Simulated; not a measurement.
Input, command and steps of a relaxation.

```yaml
crystal:
  lattice:
    - [4.204955566, 0.0, 0.0]
    - [0.0, 10.0202592365, 0.0]
    - [0.0, 0.0, 4.0006539537]
  atoms:
    - { symbol: Ca, position: [0.0, 0.3601354463, 0.75] }
    - { symbol: Ca, position: [0.5, 0.1398645537, 0.25] }
    - { symbol: Ca, position: [0.5, 0.8601354463, 0.75] }
    - { symbol: Ca, position: [0.0, 0.6398645537, 0.25] }
    - { symbol: Si, position: [0.0, 0.0692660604, 0.75] }
    - { symbol: Si, position: [0.5, 0.4307339396, 0.25] }
    - { symbol: Si, position: [0.5, 0.5692660604, 0.75] }
    - { symbol: Si, position: [0.0, 0.9307339396, 0.25] }
basis:
  ecutwfc: 420
kpoints:
  mp_grid: { grid: [8, 4, 10] }
hamiltonian:
  xc: pbesol
scf:
  occupations: { method: gaussian, width: 0.1 }
output:
  forces: true
  stress: true
  eigenvalues: true
relax:
  adjacent_minimum: "off"
  f_tol: 0.008
  max_steps: 40
  cell: { stress_tol: 0.015, fix: [a, b, gamma] }
```

```bash
dft run input.yaml --threads 1 --pin off --max-ram 2560MiB --backend cpu --events-out ev --progress --plain --runs-dir out
```

Theory: DFT PBEsol, scalar-relativistic, plane waves, PAW.

Of 5 frames 4 are shown, positions in Å and forces in eV/Å; the SCF threshold varies from step to step. Steps run on the plane waves of an earlier cell, with a Pulay correction in the pressure. The basis is chosen afresh for the last frame, the zero of the energies, and at times for earlier ones too; energy and pressure can step there, also at an unchanged geometry. Where two frames share a geometry here, they differ by under 2 meV/atom and 0.3 GPa.

```xyz
8
Lattice="4.2050 0.0000 0.0000 0.0000 10.0203 0.0000 0.0000 0.0000 4.0007" Properties=species:S:1:pos:R:3:forces:R:3 pbc="T T T" step=1 free_energy_over_end_meV_per_atom=0.05 pressure_GPa=5.85
Ca    0.0000    3.6087    3.0005    0.0000   -0.0241    0.0000
Ca    2.1025    1.4015    1.0002    0.0000    0.0241    0.0000
Ca    2.1025    8.6188    3.0005    0.0000   -0.0241    0.0000
Ca    0.0000    6.4116    1.0002    0.0000    0.0241    0.0000
Si    0.0000    0.6941    3.0005    0.0000   -0.0311    0.0000
Si    2.1025    4.3161    1.0002    0.0000    0.0311    0.0000
Si    2.1025    5.7042    3.0005    0.0000   -0.0311    0.0000
Si    0.0000    9.3262    1.0002    0.0000    0.0311    0.0000
8
Lattice="4.2050 0.0000 0.0000 0.0000 10.0203 0.0000 0.0000 0.0000 4.0021" Properties=species:S:1:pos:R:3:forces:R:3 pbc="T T T" step=2 free_energy_over_end_meV_per_atom=0.04 pressure_GPa=5.80
Ca    0.0000    3.6008    3.0016    0.0000    0.0325    0.0000
Ca    2.1025    1.4093    1.0005    0.0000   -0.0325    0.0000
Ca    2.1025    8.6110    3.0016    0.0000    0.0325    0.0000
Ca    0.0000    6.4194    1.0005    0.0000   -0.0325    0.0000
Si    0.0000    0.6908    3.0016    0.0000   -0.0147    0.0000
Si    2.1025    4.3193    1.0005    0.0000    0.0147    0.0000
Si    2.1025    5.7010    3.0016    0.0000   -0.0147    0.0000
Si    0.0000    9.3294    1.0005    0.0000    0.0147    0.0000
8
Lattice="4.2050 0.0000 0.0000 0.0000 10.0203 0.0000 0.0000 0.0000 4.0001" Properties=species:S:1:pos:R:3:forces:R:3 pbc="T T T" step=3 free_energy_over_end_meV_per_atom=0.00 pressure_GPa=5.86
Ca    0.0000    3.6044    3.0000    0.0000    0.0025    0.0000
Ca    2.1025    1.4057    1.0000    0.0000   -0.0025    0.0000
Ca    2.1025    8.6145    3.0000    0.0000    0.0025    0.0000
Ca    0.0000    6.4158    1.0000    0.0000   -0.0025    0.0000
Si    0.0000    0.6913    3.0000    0.0000   -0.0071    0.0000
Si    2.1025    4.3188    1.0000    0.0000    0.0071    0.0000
Si    2.1025    5.7015    3.0000    0.0000   -0.0071    0.0000
Si    0.0000    9.3289    1.0000    0.0000    0.0071    0.0000
8
Lattice="4.2050 0.0000 0.0000 0.0000 10.0203 0.0000 0.0000 0.0000 3.9994" Properties=species:S:1:pos:R:3:forces:R:3 pbc="T T T" step=5 free_energy_over_end_meV_per_atom=0.00 pressure_GPa=5.88
Ca    0.0000    3.6045    2.9995    0.0000   -0.0001    0.0000
Ca    2.1025    1.4056    0.9998    0.0000    0.0001    0.0000
Ca    2.1025    8.6147    2.9995    0.0000   -0.0001    0.0000
Ca    0.0000    6.4157    0.9998    0.0000    0.0001    0.0000
Si    0.0000    0.6910    2.9995    0.0000   -0.0013    0.0000
Si    2.1025    4.3191    0.9998    0.0000    0.0013    0.0000
Si    2.1025    5.7011    2.9995    0.0000   -0.0013    0.0000
Si    0.0000    9.3292    0.9998    0.0000    0.0013    0.0000
```

Time: 2.1 min on 1 thread of Arm Neoverse V2, with other jobs on the host, peak memory 0.65 GiB.